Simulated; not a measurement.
## Calculated ¹⁷O NMR of the central transition for CaZn2P2O8

Cell: a Materials Project structure (computed, not necessarily an observed phase), taken as it stands.

Space group P-1 (No. 2); a = 5.0426, b = 8.5375, c = 9.0880 Å, α = 113.48°, β = 102.21°, γ = 94.10°.

```
site  Wyckoff  site symmetry       x       y       z
  Ca       2i              1  0.7751  0.2675  0.9475
 Zn3       2i              1  0.6174  0.3899  0.5887
 Zn5       2i              1  0.8425  0.0833  0.2881
  P7       2i              1  0.8903  0.7192  0.3025
  P9       2i              1  0.3205  0.2087  0.1824
 O11       2i              1  0.0398  0.4389  0.8323
 O13       2i              1  0.4418  0.0522  0.1996
 O15       2i              1  0.0611  0.7275  0.4744
 O17       2i              1  0.9963  0.1176  0.7154
 O19       2i              1  0.4327  0.3672  0.3584
 O21       2i              1  0.6080  0.7433  0.9502
 O23       2i              1  0.4210  0.2883  0.7048
 O25       2i              1  0.9994  0.8294  0.8519
```

One atom of each set is listed.

Method: Kohn–Sham DFT, PBE, plane waves and PAW, scalar-relativistic, 420 eV cutoff, Γ-centred 4×3×3 k-points, Fermi–Dirac smearing 0.02 eV.

¹⁷O has I = 5/2 and Q = -25.58 mb (Pyykkö 2018); at 21.1 T its Larmor frequency is ν₀ = 121.8 MHz. Only the quadrupole interaction is simulated: positions count from each site's isotropic chemical shift, and J coupling is left out, as are shift anisotropy and dipolar coupling, which fast spinning averages.

**Question.** What does the ¹⁷O spectrum (fast magic-angle spinning) show for each site?

**Answer.** 

```csv
site,first shell,C_Q (MHz),η,P_Q (MHz),δ_QIS (ppm),breadth (kHz)
O11,"1 P at 1.54 Å; also 2 Ca at 2.46–2.56 Å, 1 Zn at 2.60 Å",-5.11,0.18,5.14,-10.7,2.92
O13,"1 P at 1.56 Å, 1 Zn at 1.97 Å, angle 118°; also 1 Ca at 2.55 Å",-5.67,0.73,6.16,-15.3,4.28
O15,"1 P at 1.59 Å, 2 Zn at 2.03–2.04 Å",-5.30,0.95,6.05,-14.8,3.98
O17,"1 P at 1.55 Å, 1 Zn at 1.94 Å, angle 131°; also 1 Ca at 2.53 Å",-5.95,0.50,6.20,-15.5,4.40
O19,"1 P at 1.58 Å, 2 Zn at 1.98–2.03 Å; also 1 Zn at 3.25 Å",-5.42,0.99,6.25,-15.8,4.21
O21,"1 P at 1.52 Å; also 2 Ca at 2.33–3.07 Å, 1 Zn at 3.18 Å",-5.24,0.18,5.27,-11.2,3.08
O23,"1 P at 1.55 Å, 1 Zn at 1.97 Å, angle 125°; also 1 Ca at 2.60 Å",-5.89,0.59,6.22,-15.7,4.42
O25,"1 P at 1.56 Å, 1 Zn at 1.98 Å, angle 119°; also 1 Ca at 2.40 Å",-5.36,0.75,5.85,-13.8,3.85
```

δ_QIS = −(ν_Q²/30ν₀²)[I(I+1) − 3/4](1 + η²/3) × 10⁶ ppm with ν_Q = 3|C_Q|/[2I(2I−1)]; it falls as 1/B₀² in ppm, and the breadth as 1/B₀ in kHz.

At O11 and O21 V_zz points along its bond to P (within 3°) in each case. At O17 and O23 V_zz points along the shorter of its two bonds, to P (within 12°) in each case.

Timing: the run behind this (26 atoms in its input) needed 2 min (wall time) on one thread of Arm Neoverse V2. The command was `dft run input.yaml --threads 1 --pin off --max-ram 2560MiB --backend cpu --events-out ev --progress --plain --runs-dir out`. The host was shared with other jobs. The program was a development build.
